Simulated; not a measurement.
BaPbO3:

```
Pb Ba O
1.0
     4.36222    0.00000    0.00000
     0.00000    4.36222    0.00000
     0.00000    0.00000    4.36222
Pb Ba O
1 1 3
Cartesian
  0.0000 0.0000 0.0000
  2.1811 2.1811 2.1811
  2.1811 0.0000 0.0000
  0.0000 0.0000 2.1811
  0.0000 2.1811 0.0000
```

The cell comes from a database or a generator and needn't be the stable form of this composition.

```yaml
Program: an electronic-structure code
Task: single point
Functional: PBE
Potentials_or_basis: built-in PAW
Cutoff: "420 eV (not typed: the program's choice for these potentials)"
k_mesh: 6 × 6 × 6
Occupations: fermi-dirac, width 0.05 eV
Spin: no spin polarisation
```

On this cell: pressure -0.9 GPa; largest force zero by symmetry; band gap on the k mesh none (metal or under the smearing width).

The same run follows on a disturbed copy (atoms moved at random, drawn with an rms of 0.05 Å):

```
CELL_PARAMETERS angstrom
4.36222 0.00000 0.00000
0.00000 4.36222 0.00000
0.00000 0.00000 4.36222
ATOMIC_POSITIONS crystal
Pb 0.00201 0.00386 0.99666
Ba 0.51332 0.50921 0.50014
O 0.49333 0.99805 0.99093
O 0.00976 0.99956 0.49725
O 0.00121 0.49151 0.00222
```

**Question.** What does the disturbed cell give?

**Answer.** The energy (extrapolated to zero smearing) moves by +6.9 meV/atom; pressure -0.6 GPa; largest force 0.725 eV/Å; band gap on the k mesh none (metal or under the smearing width).

Forces in eV/Å, atoms in the order of the input:
```
Pb  -0.286 -0.505  0.062
Ba  -0.124 -0.042 -0.023
O    0.618 -0.085  0.002
O   -0.110 -0.086 -0.029
O   -0.098  0.718 -0.012
```

Stress tensor (GPa, compression positive):
```
-0.68 -0.01  0.02
-0.01 -0.39  0.03
 0.02  0.03 -0.81
```

Of two timed runs behind this (PBE single point; inputs of 5 atoms), the shorter took 2 s of wall time and the longer 15 s, on 2 threads of Intel Xeon at 2.7 GHz. Launch command: `dft run input.yaml --threads 2 --pin off --max-ram 5120MiB --backend cpu --events-out ev --progress --plain --runs-dir out`. The hosts were shared with other jobs. The program was a development build.
